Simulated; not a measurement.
# Ta2Ni: a hydrostatic pressure series

The task here is to estimate one member of a computed series from the others.

Program: an electronic-structure code. Level of theory: DFT r2SCAN, scalar-relativistic, plane waves, PAW. These are calculated values, not measurements.

1 further run of the same task is left out (set aside as unsound or not needed).

## The system as given

Symmetry: I4/mcm, No. 140, tetragonal system. Conventional cell: a = 6.189 Å, b = 6.189 Å, c = 4.842 Å, α = 90.00°, β = 90.00°, γ = 90.00°. Ta (site symmetry m2m) is surrounded by 4 Ni at 2.62 Å and 3 Ta at 2.78 to 2.90 Å. Ni (site symmetry 422) is surrounded by 2 Ni at 2.42 Å and 8 Ta at 2.62 Å.

Structure file:

```
Ta Ni
1.0
    -3.09427    3.09427    2.42108
     3.09427   -3.09427    2.42108
     3.09427    3.09427   -2.42108
Ta Ni
4 2
Direct
  0.15903 0.65903 0.81806
  0.65903 0.84097 0.50000
  0.84097 0.34097 0.18194
  0.34097 0.15903 0.50000
  0.75000 0.75000 0.00000
  0.25000 0.25000 0.00000
```

This cell was relaxed beforehand with the same method: volume 15.45 Å³/atom, gap on the mesh none (metal).

The first run:

The input, input.yaml:

```yaml
crystal:
  lattice:
    - [-3.1043368461, 3.1043368461, 2.4289578793]
    - [3.1043368461, -3.1043368461, 2.4289578793]
    - [3.1043368461, 3.1043368461, -2.4289578793]
  atoms:
    - { symbol: Ta, position: [0.1590302827, 0.6590302827, 0.8180605653] }
    - { symbol: Ta, position: [0.6590302827, 0.8409697173, 0.5] }
    - { symbol: Ta, position: [0.8409697173, 0.3409697173, 0.1819394347] }
    - { symbol: Ta, position: [0.3409697173, 0.1590302827, 0.5] }
    - { symbol: Ni, position: [0.75, 0.75, 0.0] }
    - { symbol: Ni, position: [0.25, 0.25, 0.0] }
basis:
  ecutwfc: 500
kpoints:
  mp_grid: { grid: [10, 10, 10] }
hamiltonian:
  xc: r2scan
scf:
  occupations: { method: gaussian, width: 0.1 }
output:
  forces: true
  stress: true
  eigenvalues: true
relax:
  adjacent_minimum: "off"
  f_tol: 0.008
  max_steps: 50
  cell: { stress_tol: 0.08, p_target: -1.0 }
```

Command:

```sh
dft run input.yaml --threads 1 --pin off --max-ram 2560MiB --backend cpu --events-out ev --progress --plain --runs-dir out
```

Among the steps run: -1 GPa; Relaxing at 1 GPa; Relaxing at 4 GPa.

One of the session's tables, all rows but one given; the rest of the session is left out.

Lengths are those of the vectors of the cell that was run:

| P (GPa) | V (Å³/atom) | a (Å) | b (Å) | c (Å) | ΔH (eV/atom) |
| --- | --- | --- | --- | --- | --- |
| -1 | 15.52 | 5.008 | 5.008 | 5.008 | -0.097 |
| 0 | 15.45 | 5.001 | 5.001 | 5.001 | 0.000 |
| 1 | ? | ? | ? | ? | ? |
| 4 | 15.20 | 4.973 | 4.973 | 4.973 | 0.383 |

Q: Estimate the row for P (GPa) = 1 from the others.

Worked estimate for «V (Å³/atom)». A straight line through the neighbours (0, 15.45) and (4, 15.20) gives 15.45 + (15.20 − 15.45) × (1 − 0) / (4 − 0) = 15.39; a parabola fitted to 3 rows on both sides gives 15.38.

The run gave: V (Å³/atom): 15.39; a (Å): 4.994; b (Å): 4.994; c (Å): 4.994; ΔH (eV/atom): 0.096. In «V (Å³/atom)» the line misses by 0.00 and the parabola by -0.01.

ΔH is E + PV over the energy at zero pressure; a, b and c are the vectors of the computed cell. 

Caveats from the session: The final runs have no spin polarisation, so a magnetic state may lie lower.

Time and hardware: 4 timed runs behind this (inputs of 6 atoms) took 4.5 to 9.2 min of wall time each, on one thread of Arm Neoverse V1 or Arm Neoverse V2. Among them: r2SCAN cell relaxation, 9.2 min. The hosts were shared with other jobs. The program was a development build.
